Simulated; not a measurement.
Crystal: C.

```
C
1.0
     0.00000    1.78337    1.78337
     1.78337    0.00000    1.78337
     1.78337    1.78337    0.00000
C
2
Direct
  0.75000 0.75000 0.75000
  0.50000 0.50000 0.50000
```

This isn't the form of C at room conditions, which is graphite.

Base run:

```yaml
Program: an electronic-structure code
Functional: PBE
Potentials_or_basis: all-electron LAPW, scalar-relativistic
Cutoff: 449 eV (chosen from the basis error)
Basis_error_allowed: 0.001 eV/atom
k_mesh: 13 × 13 × 13
Occupations: gaussian, width 0.025 eV
Spin: no spin polarisation
```

Its results: band gap on the k mesh 4.15 eV, indirect (least direct gap 5.60 eV); pressure 1.8 GPa.

The run is repeated on the same cell with these changes: functional from PBE to RPBE; occupations from gaussian, width 0.025 eV to fermi-dirac, width 0.05 eV. What comes out?

Band gap on the k mesh 4.15 eV, indirect (least direct gap 5.61 eV); pressure 7.9 GPa.

Caveats: an odd mesh through Γ misses points on the zone boundary, where band edges often lie (some runs).

Wall-clock times with 2 atoms in the input: PBE single point, 6.6 s; RPBE band structure, 12 s. They ran on one thread of Intel Xeon at 2.5 GHz (Skylake/Cascade Lake). Each time covers all that its run computed. The hosts were shared with other jobs. The program was a development build.
